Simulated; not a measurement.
# A vibration from a frozen displacement in CdTe

Method: DFT PBE, scalar-relativistic, plane waves, PAW. Cutoff 420 eV, Γ-centred 6×6×4 k-points, Gaussian smearing of 0.05 eV. Spin–orbit coupling is left out, which matters for the heavy elements here. No spin polarisation. Energies are free energies at this smearing, counted from the undisturbed cell; pressure is positive in compression.

Zero of the scan (relaxed at this level; this wurtzite form isn't the usual structure):

```
Cd Te
1.0
     4.67673    0.00000    0.00000
    -2.33837    4.05017    0.00000
     0.00000    0.00000    7.66549
Cd Te
2 2
Direct
  0.33333 0.66667 0.00022
  0.66667 0.33333 0.50022
  0.33333 0.66667 0.37478
  0.66667 0.33333 0.87478
```

Atom 1 (Cd) is moved by x along the Cartesian unit vector (-0.500, -0.866, 0.000); the cell and all other atoms stay fixed. The cell's volume is 145.20 Å³; the moved atoms weigh 112.414 u together and the others 367.614 u.

```
  x (Å)  ΔE (meV/cell) total force on the moved atoms along the move (eV/Å) pressure (GPa)
-0.1000          18.08                                                0.3641          0.0410
-0.0600           6.48                                                0.2166         -0.0004
-0.0200           0.72                                                0.0719         -0.0211
 0.0000           0.00                                                0.0000         -0.0237
 0.0400           2.88                                               -0.1440         -0.0133
 0.0800          11.54                                               -0.2898          0.0177
```

Q: What frequency belongs to this motion?

A: The force constant is k = −dF/dx = 3.596 eV/Å², from the parabola through x = -0.0200, 0 and 0.0400. In every cell the moved atoms swing against the rest, so the mass is μ = m₁m₂/(m₁ + m₂) = 86.089 u, and ν̃ = 521.5 cm⁻¹ × √(|k|/μ) = 107 cm⁻¹. The pattern needn't be a normal mode: ν̃² is then a weighted mean of the squared nonzero frequencies at the zone centre of this cell, taken without macroscopic field, so it lies between the lowest and the highest of them.

Q: How far does the harmonic law reach?

A: At x = -0.100 Å, kx²/2 = 17.98 meV against the computed 18.08 meV (+0.6 %): the well is still close to harmonic there.

Cost: 6 runs of about 3 core-minutes in all, on Intel Xeon Platinum 8259CL (Skylake/Cascade Lake) (shared hosts).

The restoring force comes from stretching and bending the polar Cd–Te bonds around the displaced cation. Moving only one of the two Cd atoms in the basal plane mixes the polar E1 optical motion with the E2 modes, in which the two Cd–Te layers move in opposition. The lower E2 branch is essentially a folded transverse acoustic mode, governed by weak bond-bending forces, so it probably pulls the 107 cm⁻¹ result well below the transverse optical frequency expected for CdTe.

The displacement is perpendicular to a mirror plane through the atom, so opposite displacements are equivalent and odd terms in the energy vanish by symmetry. The nearly harmonic well therefore shows a small quartic term along this line, not weak cubic anharmonicity in the crystal. The pressure rises on both sides of the minimum, which implies that this force constant stiffens on compression. That is a response of the combined motion, and it doesn't exclude softening of the low E2 mode under pressure, as is common in tetrahedral semiconductors.
